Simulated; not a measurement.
Set up this calculation, as the native input.

```
Task                  : relaxation of cell and atoms
Functional            : PBEsol
Potentials or basis   : built-in PAW
Cutoff                : 420 eV (not typed: the program's choice for these potentials)
k mesh                : 6 × 9 × 6
Occupations           : fermi-dirac, width 0.05 eV
Spin                  : no spin polarisation
Target pressure       : 2 GPa
Target pressure (GPa) : 2
```

Crystal: TiAu.

```
Au Ti
1.0
     4.61507    0.00000    0.00000
     0.00000    2.95519    0.00000
     0.00000    0.00000    4.94751
Au Ti
2 2
Direct
  0.75000 0.50000 0.67589
  0.25000 0.50000 0.32411
  0.75000 0.00000 0.17981
  0.25000 0.00000 0.82019
```

The cell is a database's computed one.

These files were run (other wordings do the same):

input.yaml

```yaml
crystal:
  lattice:
    - [4.61507137, 0.0, 0.0]
    - [0.0, 2.9551944, 0.0]
    - [0.0, 0.0, 4.947513]
  atoms:
    - { symbol: Au, position: [0.75, 0.5, 0.67588952] }
    - { symbol: Au, position: [0.25, 0.5, 0.32411048] }
    - { symbol: Ti, position: [0.75, 0.0, 0.17980949] }
    - { symbol: Ti, position: [0.25, 0.0, 0.82019051] }
hamiltonian:
  xc: pbesol
  pseudopotentials: { kind: paw }
kpoints:
  mp_grid: { grid: [6, 9, 6] }
scf:
  occupations: { method: fermi_dirac, width: 0.05 }
output:
  forces: true
  stress: true
  eigenvalues: true
relax:
  f_tol: 0.01
  max_steps: 40
  cell: { stress_tol: 0.05, p_target: 2.0 }
```

Potentials or basis: built-in PAW.

Command:

```sh
$ dft run input.yaml --threads 2 --pin off --max-ram 5632MiB --backend cpu --events-out ev --progress --plain --runs-dir out
```

Results of the run:

| Item | Value |
| --- | --- |
| Relaxed volume | 16.03 Å³/atom |
| Relaxed cell | a = 4.599 Å, b = 2.845 Å, c = 4.901 Å, α = 90.00°, β = 90.00°, γ = 90.00° |
| Space group after relaxing (to 0.05 Å) | Pmma (No. 51) |
| Energy change on relaxing (the enthalpy is what falls) | -18.1 meV/atom |
| Ionic steps | 5 |
| Pressure after relaxing | 2.0 GPa |
| Largest force after relaxing | 0.004 eV/Å |
| Band gap on the k mesh | none (metal or under the smearing width) |

Caveat: the plane-wave basis is chosen anew once the cell has moved, so the energies of steps on either side of that aren't comparable; the PAW data sets come from PBE, with cores solved anew for the run's functional, which leaves a small shift of forces and pressure.

Wall time 11 s on 2 threads of AMD EPYC 9R45 96-Core Processor (Zen 5), with other jobs on the host, peak memory 0.55 GiB.
